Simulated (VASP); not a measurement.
Write the native input for VASP 6.6.1 that does the following.

| Quantity | Value |
| --- | --- |
| Task | single point |
| Functional | PBE |
| Potentials or basis | VASP PAW PBE potentials, release 64 (Si, O) |
| Cutoff | 520 eV |
| k mesh | 6 × 6 × 4 |
| Occupations | gaussian, width 0.1 eV |
| Spin | no spin polarisation |
| Dipole correction | no |
| Further INCAR settings | ALGO = Normal; EDIFF = 1e-07; NBANDS = 34 |

The structure of SiO2 lies in POSCAR:

```
SiO2
1.0
    4.9738876677     -0.0000000029      0.0000000000
   -2.4869438313      4.3075130773      0.0000000000
    0.0000000000      0.0000000000      5.4796199705
Si O
3 6
Direct
    0.5290284576      0.5290284576      0.0000000000
    0.0000000000      0.4709715424      0.6666666667
    0.4709715424      0.0000000000      0.3333333333
    0.2669322089      0.4140807775      0.7858959966
    0.5859192225      0.8528514314      0.1192293299
    0.1471485686      0.7330677911      0.4525626633
    0.4140807775      0.2669322089      0.2141040034
    0.7330677911      0.1471485686      0.5474373367
    0.8528514314      0.5859192225      0.8807706701
```

The cell comes from a database or a generator and needn't be the stable form of this composition.

The input as run:

INCAR

```
ALGO = Normal
EDIFF = 1E-7
ENCUT = 520
GGA = PE
ISIF = 2
ISMEAR = 0
LASPH = True
LCHARG = False
LREAL = False
LWAVE = False
NBANDS = 34
NELM = 100
PREC = Accurate
SIGMA = 0.1
```

KPOINTS

```
k-points
0
Gamma
  6 6 4
```

Potentials or basis: VASP PAW PBE potentials, release 64 (Si, O).

Launch:

```sh
$ cat potpaw_PBE.64/Si/POTCAR potpaw_PBE.64/O/POTCAR > POTCAR
$ mpirun -np 1 vasp_std > vasp.out
```

Results of the run:

The pressure is 0.4 GPa and the largest force is 0.046 eV/Å. The band gap on the k mesh is 5.73 eV, indirect (least direct gap 6.03 eV).

Run time: 60 s on 1 thread of Intel(R) Xeon(R) Platinum 8488C (Sapphire Rapids), with other jobs on the host, peak memory 0.27 GiB.
